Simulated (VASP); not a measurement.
# TiS2 (P-3m1) in VASP: notebook

Runs on TiS2. Level: PBE. Tasks: single point.

Program: VASP 6.6.1. These are calculated values, not measurements. Logs are shortened: lines on timing, memory, paths and dates and some standing lists are left out, and cuts for length are marked.

**1. The crystal as given**

Symmetry: P-3m1, No. 164, trigonal system. Conventional cell: a = 3.412 Å, b = 3.412 Å, c = 5.695 Å, α = 90.00°, β = 90.00°, γ = 120.00°. Around Ti (site symmetry -3m) lie 6 S at 2.43 Å. Around S (site symmetry 3m) lie 3 Ti at 2.43 Å.

**2. Single point, PBE**

File INCAR:

```
SYSTEM = TiS2
PREC = Accurate
ENCUT = 550
EDIFF = 1E-6
ISMEAR = 0
SIGMA = 0.1
LREAL = .FALSE.
LASPH = .TRUE.
NELM = 60
ALGO = Normal
ISIF = 2
LWAVE = .FALSE.
LCHARG = .FALSE.
GGA = PE
NBANDS = 19
```

File KPOINTS:

```
Automatic mesh
0
G
  9 9 5
  0 0 0
```

File POSCAR:

```
TiS2
1.0
    3.4120000000      0.0000000000      0.0000000000
   -1.7060000000      2.9548786777      0.0000000000
    0.0000000000      0.0000000000      5.6950000000
Ti S
1 2
Cartesian
    0.0000000000      0.0000000000      0.0000000000
    1.7060000002      0.9849595591      4.2712500000
   -0.0000000002      1.9699191186      1.4237500000
```

Potentials or basis: VASP PAW PBE potentials, release 64 (Ti_sv_GW, S_GW).

Started as:

```console
cat potpaw_PBE.64/Ti_sv_GW/POTCAR potpaw_PBE.64/S_GW/POTCAR > POTCAR
mpirun -np 1 vasp_std > vasp.out
```

OUTCAR:

```text
SYSTEM = TiS2
   PREC = Accurate
   ENCUT = 550
   EDIFF = 1E-6
   ISMEAR = 0
   LREAL = .FALSE.
   LASPH = .TRUE.
   NELM = 60
   ISIF = 2
   GGA = PE

 ion  position               nearest neighbor table
   1  0.000  0.000  0.000-   2 2.43   3 2.43   2 2.43   3 2.43   2 2.43   3 2.43
   2  0.667  0.333  0.750-   1 2.43   1 2.43   1 2.43
   3  0.333  0.667  0.250-   1 2.43   1 2.43   1 2.43

  LATTYP: Found a hexagonal cell.
 ALAT       =     3.4120000000
 C/A-ratio  =     1.6691090270

  Lattice vectors:

 A1 = (   3.4120000000,   0.0000000000,   0.0000000000)
 A2 = (  -1.7060000000,   2.9548786777,   0.0000000000)
 A3 = (   0.0000000000,   0.0000000000,   5.6950000000)

Analysis of symmetry for initial positions (statically):
=====================================================================
 Subroutine PRICEL returns:
 Original cell was already a primitive cell.

 Routine SETGRP: Setting up the symmetry group for a
 hexagonal supercell.

 Subroutine GETGRP returns: Found 12 space group operations
 (whereof 12 operations were pure point group operations)
 out of a pool of 24 trial point group operations.

The static configuration has the point symmetry D_3d.

Analysis of symmetry for dynamics (positions and initial velocities):
=====================================================================
 Subroutine PRICEL returns:
 Original cell was already a primitive cell.

 Routine SETGRP: Setting up the symmetry group for a
 hexagonal supercell.

 Subroutine GETGRP returns: Found 12 space group operations
 (whereof 12 operations were pure point group operations)
 out of a pool of 24 trial point group operations.

The dynamic configuration has the point symmetry D_3d.

 Subroutine INISYM returns: Found 12 space group operations
 (whereof 12 operations are pure point group operations),
 and found     1 'primitive' translations

----------------------------------------------------------------------------------------

                                     Primitive cell

  volume of cell :      57.4173

  direct lattice vectors                    reciprocal lattice vectors
     3.412000000  0.000000000  0.000000000     0.293083236  0.169211685  0.000000000
    -1.706000000  2.954878678  0.000000000     0.000000000  0.338423370  0.000000000
     0.000000000  0.000000000  5.695000000     0.000000000  0.000000000  0.175592625

  length of vectors
     3.412000000  3.412000000  5.695000000     0.338423370  0.338423370  0.175592625

  position of ions in fractional coordinates (direct lattice)
     0.000000000  0.000000000  0.000000000
     0.666666667  0.333333333  0.750000000
     0.333333333  0.666666667  0.250000000

  ion indices of the primitive-cell ions
   primitive index   ion index
                 1           1
                 2           2
                 3           3

----------------------------------------------------------------------------------------

 KPOINTS: Automatic mesh

Automatic generation of k-mesh.
 Grid dimensions read from file:
 generate k-points for:    9    9    5

 Generating k-lattice:

  Cartesian coordinates                     Fractional coordinates (reciprocal lattice)
     0.032564804  0.018801298  0.000000000     0.111111111 -0.000000000  0.000000000
     0.000000000  0.037602597  0.000000000     0.000000000  0.111111111  0.000000000
     0.000000000  0.000000000  0.035118525     0.000000000  0.000000000  0.200000000

  Length of vectors
     0.037602597  0.037602597  0.035118525

  Shift w.r.t. Gamma in fractional coordinates (k-lattice)
     0.000000000  0.000000000  0.000000000

 Subroutine IBZKPT returns following result:
 ===========================================

 Found     50 irreducible k-points:

 Following reciprocal coordinates:
            Coordinates               Weight
  0.000000  0.000000  0.000000      1.000000
  0.111111  0.000000  0.000000      6.000000
  0.222222  0.000000  0.000000      6.000000
  0.333333 -0.000000  0.000000      6.000000
  0.444444  0.000000  0.000000      6.000000
  0.111111  0.111111  0.000000      6.000000
[... 42 lines left out ...]
 -0.222222 -0.444444  0.400000     12.000000
  0.333333  0.333333  0.400000      4.000000
   k-points           NKPTS =     50   k-points in BZ     NKDIM =     50   number of bands    NBANDS=     19
   number of dos      NEDOS =    301   number of ions     NIONS =      3
   total plane-waves  NPLWV =  37632
   dimension x,y,z NGX =    28 NGY =   28 NGZ =   48
   dimension x,y,z NGXF=    56 NGYF=   56 NGZF=   96
   ions per type =               1   2
   NGX,Y,Z   is equivalent  to a cutoff of  13.64, 13.64, 14.01 a.u.
   NGXF,Y,Z  is equivalent  to a cutoff of  27.29, 27.29, 28.02 a.u.
 SYSTEM =  TiS2
   PREC   = accura    normal or accurate (medium, high low for compatibility)
   ISTART =      0    job   : 0-new  1-cont  2-samecut
   ICHARG =      2    charge: 1-file 2-atom 10-const
   ISPIN  =      1    spin polarized calculation?
   LNONCOLLINEAR =      F non collinear calculations
   LSORBIT =      F    spin-orbit coupling
   LASPH  =      T    aspherical Exc in radial PAW
   ENCUT  =  550.0 eV  40.42 Ry    6.36 a.u.   6.52  6.52 10.89*2*pi/ulx,y,z
   NELM   =     60;   NELMIN=  2; NELMDL= -5     # of ELM steps
   EDIFF  = 0.1E-05   stopping-criterion for ELM
   LREAL  =      F    real-space projection
   EDIFFG = 0.1E-04   stopping-criterion for IOM
   NSW    =      0    number of steps for IOM
   IBRION =     -1    ionic relax: 0-MD 1-quasi-New 2-CG
   NFREE  =      0    steps in history (QN), initial steepest desc. (CG)
   ISIF   =      2    stress and relaxation
   ISYM   =      2    0-nonsym 1-usesym 2-fastsym
   POTIM  = 0.5000    time-step for ionic-motion
   TEBEG  =    0.0;   TEEND  =   0.0 temperature during run
   PSTRESS=    0.0 pullay stress
   NELECT =      24.0000    total number of electrons
   NUPDOWN=      -1.0000    fix difference up-down
   EMIN   =  10.00;   EMAX   =-10.00  energy-range for DOS
   EFERMI =   0.00;   METHOD = LEGACY
   ISMEAR =     0;   SIGMA  =   0.10  broadening in eV -4-tet -1-fermi 0-gaus
   EFERMI_NEDOS =   21; number of points for ismear=-14 and -15
   IALGO  =     38    algorithm
   IMIX   =      4    mixing-type and parameters
     AMIX     =   0.40;   BMIX     =  1.00
     AMIX_MAG =   1.60;   BMIX_MAG =  1.00
  volume/ion in A,a.u.               =      19.14       129.16
  Fermi-wavevector in a.u.,A,eV,Ry     =   1.224046  2.313112 20.385458  1.498289
  Thomas-Fermi vector in A             =   2.359135
   LORBIT       =      0    0 simple, 1 ext, 2 COOP (PROOUT), +10 PAW based schemes
   GGA     = PE    functional components
   LHFCALC =     F    Hartree Fock is set to
   AEXX    =    0.0000 exact exchange contribution
   IVDW    =     0    specifies the selected vdW correction
   LEPSILON=     F    determine dielectric tensor
   LRPA    =     F    only Hartree local field effects (RPA)
 non-spin polarized calculation
 Gauss-broadening in eV      SIGMA  =   0.10
  energy-cutoff  :      550.00
  volume of cell :       57.42
 maximum number of plane-waves:      1714
 NGX is ok and might be reduce to    28
   NGX = 13   NGY = 13   NGZ = 21

 number of electron      24.0000000 magnetization

 Free energy of the ion-electron system (eV)
  ---------------------------------------------------
  ext. energy  EPLUGINS =         0.00000000
  ---------------------------------------------------
  free energy    TOTEN  =       -22.14634632 eV

  energy without entropy =      -22.14311791  energy(sigma->0) =      -22.14473212

 E-fermi :   5.4353     XC(G=0): -10.1266

 val. band max:        5.4332221176   @ k =   0.0000   0.0000   0.2000
 cond. band min:       5.4962573085   @ k =   0.0000   0.0000   0.0000
 fundamental gap:      0.0630351909
 Fermi energy:         5.4353260354

 k-point     1 :       0.0000    0.0000    0.0000
  band No.  band energies     occupation
      1     -52.2111      2.00000
      2     -28.4371      2.00000
      3     -28.3933      2.00000
      4     -28.3933      2.00000
      5      -8.3261      2.00000
      6      -6.6449      2.00000
[... 11 lines left out ...]
     18      11.4819      0.00000
     19      12.2887      0.00000

 k-point     2 :       0.1111    0.0000    0.0000
  band No.  band energies     occupation
      1     -52.2097      2.00000
      2     -28.4343      2.00000
      3     -28.4084      2.00000
      4     -28.3968      2.00000
      5      -8.1820      2.00000
      6      -6.6148      2.00000
[... 11 lines left out ...]
     18      12.2527      0.00000
     19      12.8865      0.00000

 k-point     3 :       0.2222    0.0000    0.0000
  band No.  band energies     occupation
      1     -52.2062      2.00000
      2     -28.4465      2.00000
      3     -28.4266      2.00000
      4     -28.4054      2.00000
      5      -7.7832      2.00000
      6      -6.5415      2.00000
[... 11 lines left out ...]
     18      12.9589      0.00000
     19      13.7806      0.00000

 k-point     4 :       0.3333   -0.0000    0.0000
  band No.  band energies     occupation
      1     -52.2022      2.00000
      2     -28.4893      2.00000
      3     -28.4180      2.00000
      4     -28.4152      2.00000
      5      -7.2401      2.00000
      6      -6.4747      2.00000
[... 11 lines left out ...]
     18      12.6424      0.00000
     19      13.1989      0.00000

 k-point     5 :       0.4444    0.0000    0.0000
  band No.  band energies     occupation
      1     -52.1996      2.00000
      2     -28.5165      2.00000
      3     -28.4215      2.00000
      4     -28.4124      2.00000
      5      -6.7529      2.00000
      6      -6.5012      2.00000
[... 11 lines left out ...]
     18      12.2675      0.00000
     19      12.7230      0.00000
[... 686 lines left out ...]
      2     -28.4889      2.00000
      3     -28.4182      2.00000
      4     -28.4151      2.00000
      5      -6.9712      2.00000
      6      -6.7841      2.00000
[... 11 lines left out ...]
     18      11.9907      0.00000
     19      13.1998      0.00000

 k-point    38 :       0.0000    0.3333    0.4000
  band No.  band energies     occupation
      1     -52.2022      2.00000
      2     -28.4889      2.00000
      3     -28.4182      2.00000
      4     -28.4151      2.00000
      5      -7.0836      2.00000
      6      -6.6534      2.00000
[... 11 lines left out ...]
     18      12.0844      0.00000
     19      12.4175      0.00000

 k-point    39 :       0.4444    0.0000    0.4000
  band No.  band energies     occupation
      1     -52.1996      2.00000
      2     -28.5168      2.00000
      3     -28.4215      2.00000
      4     -28.4127      2.00000
      5      -6.7364      2.00000
      6      -6.5019      2.00000
[... 11 lines left out ...]
     18      11.1620      0.00000
     19      12.5113      0.00000

 k-point    40 :       0.0000    0.4444    0.4000
  band No.  band energies     occupation
      1     -52.1996      2.00000
      2     -28.5168      2.00000
      3     -28.4215      2.00000
      4     -28.4127      2.00000
      5      -6.8068      2.00000
      6      -6.4193      2.00000
[... 11 lines left out ...]
     18      11.2916      0.00000
     19      12.1291      0.00000

 [... further k-points ...]
[... 5 lines left out ...]
  --------------------------------------------------------------------------------------
  -------------------------------------------------------------------------------------
  Total       -0.1323394     -0.1323394      0.2276431     -0.0000000     -0.0000000      0.0000000
  in kB       -3.6928123     -3.6928123      6.3521795     -0.0000000     -0.0000000      0.0000000
  external PRESSURE =      -0.3444817 kB  Pullay stress =       0.0000000 kB

 VOLUME and BASIS-vectors are now :
 -----------------------------------------------------------------------------
  energy-cutoff  :      550.00
  volume of cell :       57.42
      direct lattice vectors                 reciprocal lattice vectors
     3.412000000  0.000000000  0.000000000     0.293083236  0.169211685  0.000000000
    -1.706000000  2.954878678  0.000000000     0.000000000  0.338423370  0.000000000
     0.000000000  0.000000000  5.695000000     0.000000000  0.000000000  0.175592625

 POSITION                                       TOTAL-FORCE (eV/Angst)
 -----------------------------------------------------------------------------------
      0.00000      0.00000      0.00000         0.000000      0.000000     -0.000000
      1.70600      0.98496      4.27125        -0.000000      0.000000      0.137125
     -0.00000      1.96992      1.42375        -0.000000      0.000000     -0.137125
 -----------------------------------------------------------------------------------
    total drift:                                0.000000     -0.000000     -0.000000

  FREE ENERGIE OF THE ION-ELECTRON SYSTEM (eV)
  ---------------------------------------------------
  free  energy   TOTEN  =       -22.1463463228 eV

  energy  without entropy=      -22.1431179145  energy(sigma->0) =      -22.14473212
```

Wall time 63 s (1 thread of Intel Xeon 6975P-C (Granite Rapids), shared host); peak memory 0.23 GiB.

Results:

```
Free energy            : -22.1463 eV
Pressure               : 0.0 GPa
Largest force          : 0.137 eV/Å
Band gap on the k mesh : none (metal or under the smearing width)
```

Forces on the atoms (eV/Å):
```
Ti   0.000  0.000  0.000
S    0.000  0.000  0.137
S    0.000  0.000 -0.137
```

Levels at points of the mesh, in eV from the Fermi level:
| k point | band 9 | band 10 | band 11 | band 12 | band 13 | band 14 | band 15 | band 16 |
| --- | --- | --- | --- | --- | --- | --- | --- | --- |
| (0.00, 0.00, 0.00) | -2.78 | -0.03 | 0.06 | 0.06 | 0.48 | 0.48 | 0.90 | 3.43 |

**3. Single point, PBE**

File run.py:

```python
from ase.calculators.vasp import Vasp
from ase.dft.bandgap import bandgap
from ase.io import read

atoms = read('TiS2.cif')
calc = Vasp(
    directory='calc',
    xc='pbe',
    pp='PBE',
    setups='gw',
    prec='Accurate',
    encut=550,
    ediff=1e-07,
    ismear=0,
    sigma=0.1,
    lreal=False,
    lasph=True,
    nelm=100,
    algo='Normal',
    isif=2,
    lwave=False,
    lcharg=True,
    lelf=True,
    lvhar=True,
    kpts=[9, 9, 5],
    gamma=True,
    nbands=19,
)
atoms.calc = calc

print('energy (eV):', atoms.get_potential_energy())
print('free energy (eV):', atoms.get_potential_energy(force_consistent=True))
print('forces (eV/A):')
print(atoms.get_forces())
print('stress (eV/A^3, Voigt):', atoms.get_stress())
print('Fermi level (eV):', calc.get_fermi_level())
gap, top, bottom = bandgap(calc)
print('band gap (eV):', gap, 'from (spin, k, band)', top, 'to', bottom)
```

File TiS2.cif:

```cif
data_TiS2
_cell_length_a 3.41200000
_cell_length_b 3.41200000
_cell_length_c 5.69500000
_cell_angle_alpha 90.00000000
_cell_angle_beta 90.00000000
_cell_angle_gamma 120.00000000
_space_group_name_H-M_alt 'P1'
_space_group_name_Hall 'P 1'
_space_group_IT_number 1
loop_
_space_group_symop_operation_xyz
'x,y,z'
loop_
_atom_site_label
_atom_site_type_symbol
_atom_site_symmetry_multiplicity
_atom_site_Wyckoff_symbol
_atom_site_fract_x
_atom_site_fract_y
_atom_site_fract_z
_atom_site_occupancy
Ti1 Ti 1 a 0.0000000000 0.0000000000 0.0000000000 1
S1 S 1 a 0.6666666667 0.3333333333 0.7500000000 1
S2 S 1 a 0.3333333333 0.6666666667 0.2500000000 1
```

Potentials or basis: VASP PAW PBE potentials, release 64 (Ti_sv_GW, S_GW).

Started as:

```console
python run.py
```

Run time: 72 s. Hardware: 1 thread of Intel Xeon 6975P-C (Granite Rapids), shared host; peak memory 0.23 GiB.

The run converged. Its results:

| Property | Result |
| --- | --- |
| Free energy | -22.1463 eV |
| Pressure | 0.0 GPa |
| Largest force | 0.137 eV/Å |
| Band gap on the k mesh | none (metal or under the smearing width) |

Forces on the atoms (eV/Å):
```
Ti   0.000  0.000  0.000
S    0.000  0.000  0.137
S    0.000  0.000 -0.137
```

Stress tensor (GPa, compression positive):
```
-0.38  0.00  0.00
 0.00 -0.38  0.00
 0.00  0.00  0.62
```

Levels at points of the mesh, in eV from the Fermi level:
```
           k point  band 10  band 11  band 12  band 13  band 14  band 15
(0.00, 0.00, 0.00)    -0.03     0.06     0.06     0.48     0.48     0.90
```

**4. Single point, PBE**

This run uses another cell than the first one, of 70.06 Å³/atom, 3.661 times its volume.

File INCAR:

```
SYSTEM = TiS2
PREC = Accurate
ENCUT = 650
EDIFF = 1E-7
ISMEAR = 0
SIGMA = 0.05
LREAL = .False.
LASPH = .True.
NELM = 120
ALGO = Normal
ISIF = 2
LWAVE = .False.
LCHARG = .False.
LDIPOL = .True.
IDIPOL = 3
DIPOL = 0.5 0.5 0.500
GGA = PE
NBANDS = 23
LVHAR = .True.
LVACPOTAV = .True.
```

File KPOINTS:

```
Automatic mesh
0
Gamma
  10 10 1
  0 0 0
```

File POSCAR:

```
TiS2
1.0
    3.4120000000      0.0000000000      0.0000000000
   -1.7060000000      2.9548786800      0.0000000000
    0.0000000000      0.0000000000     20.8475000000
S Ti
2 1
Direct
    0.6666666667      0.3333333333      0.4317064396
    0.3333333333      0.6666666667      0.5682935604
    0.0000000000      0.0000000000      0.5000000000
```

Potentials or basis: VASP PAW PBE potentials, release 64 (S, Ti_sv).

Started as:

```console
cat potpaw_PBE.64/S/POTCAR potpaw_PBE.64/Ti_sv/POTCAR > POTCAR
mpirun -np 1 vasp_std > vasp.out
```

Run time: 2 min. Hardware: 1 thread of AMD EPYC 9R14 (Zen 4), shared host; peak memory 0.38 GiB.

The run converged, but some of its settings lie outside the range that counts as converged, so its numbers aren't taken as properties of the crystal.

Results:

- Free energy: -19.9543 eV
- Largest force: 0.034 eV/Å
- Band gap on the k mesh: 0.04 eV, indirect (least direct gap 0.42 eV)
- Ionisation potential of the upper face: 5.76 eV

(Continued in part 2 of 2.)
